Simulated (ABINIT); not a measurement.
Crystal: PbO (Litharge).

```
CELL_PARAMETERS angstrom
3.99000 0.00000 0.00000
0.00000 3.99000 0.00000
0.00000 0.00000 5.01000
ATOMIC_POSITIONS crystal
Pb 0.50000 0.00000 0.76000
Pb 0.00000 0.50000 0.24000
O 0.50000 0.50000 0.00000
O 0.00000 0.00000 0.00000
```

Base run:

```yaml
Program: ABINIT 10.8.3 (patched build)
Functional: PBE
Potentials_or_basis: JTH PAW PBE v2.0
Cutoff: 626 eV
k_mesh: 7 × 7 × 6
Occupations: fermi-dirac, width 0.05 eV
Spin: no spin polarisation
```

Its results: band gap on the k mesh 1.42 eV, indirect (least direct gap 2.37 eV); pressure 2.9 GPa; largest force 0.017 eV/Å.

Question: The run is repeated on the same cell with these changes: potentials or basis from JTH PAW PBE v2.0 to PseudoDojo NC SR PBE v0.4.1 standard; cutoff from 626 eV to 1143 eV. What comes out?

Answer: Band gap on the k mesh 1.40 eV, indirect (least direct gap 2.36 eV); pressure 3.5 GPa; largest force 0.066 eV/Å.

Caveats: spin-orbit coupling is left out, which as a rule narrows the gap of such compounds by several tenths of an eV; an odd mesh through Γ misses points on the zone boundary, where band edges often lie.

Of two timed runs behind this (PBE single point; inputs of 4 atoms), the shorter took 4.3 min of wall time and the longer 4.8 min, on one thread of Arm Neoverse V1. Launch command: `abinit run.abi > log 2>&1`. The hosts were shared with other jobs.
